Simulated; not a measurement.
The cell is a 4-atom cell of AlP (P6_3mc) from a materials database; cell and atoms were relaxed with r2SCAN. It is hexagonal, P6_3mc (No. 186); a = 3.867 Å, c = 6.352 Å in the conventional setting, 20.56 Å³ an atom. Around Al lie 4 P at 2.37–2.38 Å; around P lie 4 Al at 2.37–2.38 Å.

```xyz
4
Lattice="3.8666 0.0000 0.0000 -1.9333 3.3486 0.0000 0.0000 0.0000 6.3519" Properties=species:S:1:pos:R:3 pbc="T T T"
Al    0.0000    2.2324    0.0010
Al    1.9333    1.1162    3.1769
P     0.0000    2.2324    2.3809
P     1.9333    1.1162    5.5569
```

3 runs of a PAW code on this cell differ in the functional (and in the settings that go with it). Levels are in eV from each run's valence top; v1 is the last filled band, c1 the first empty one.

Run A, mean stress 0.0 GPa (compression positive):
```tsv
point	v5	v3	v1	c1	c2	c3
Γ	-0.96	-0.13	0.00	2.91	3.91	4.63
M	-4.59	-2.26	-0.89	2.30	3.76	4.42
K	-4.71	-2.67	-2.51	2.53	6.61	6.63
```

Run B, mean stress -0.3 GPa (compression positive):
```tsv
point	v5	v3	v1	c1	c2	c3
Γ	-1.03	-0.13	0.00	3.91	4.83	5.86
M	-5.00	-2.42	-0.95	3.35	4.87	5.56
K	-5.14	-2.87	-2.70	3.62	7.82	7.92
```

Run C, mean stress -0.1 GPa (compression positive):
```tsv
point	v5	v3	v1	c1	c2	c3
Γ	-1.02	-0.13	0.00	3.23	4.16	5.14
M	-4.93	-2.39	-0.94	2.67	4.17	4.85
K	-5.07	-2.82	-2.66	2.94	7.09	7.18
```

Problem. Match the runs to r2SCAN, HSE06, PBE0.

Solution. A is r2SCAN, B is PBE0, C is HSE06. In order of the gap: r2SCAN 2.30, HSE06 2.67, PBE0 3.35 eV.

Spin-unpolarised throughout; all numbers are computed.

The stress of a hybrid is loosely converged in these runs.

The meshes of the hybrids are coarse, so their gaps aren't converged to the digits shown.

Wall time of the runs with 4 atoms in the input: PBE band structure, 2.7 s; r2SCAN single point, 4.3 s; PBE relaxation, 5.3 s; r2SCAN relaxation, 9.7 s; HSE06 single point, 49 s; PBE0 single point, 49 s. They ran on 2 threads of AMD EPYC 9R45 (Zen 5). Launch command: `dft run input.yaml --threads 2 --pin off --max-ram 2211MiB --backend cpu --events-out ev --progress --plain --runs-dir out`. The times give a sense of scale, and aren't a controlled comparison. The hosts were shared, and the program was a development build.
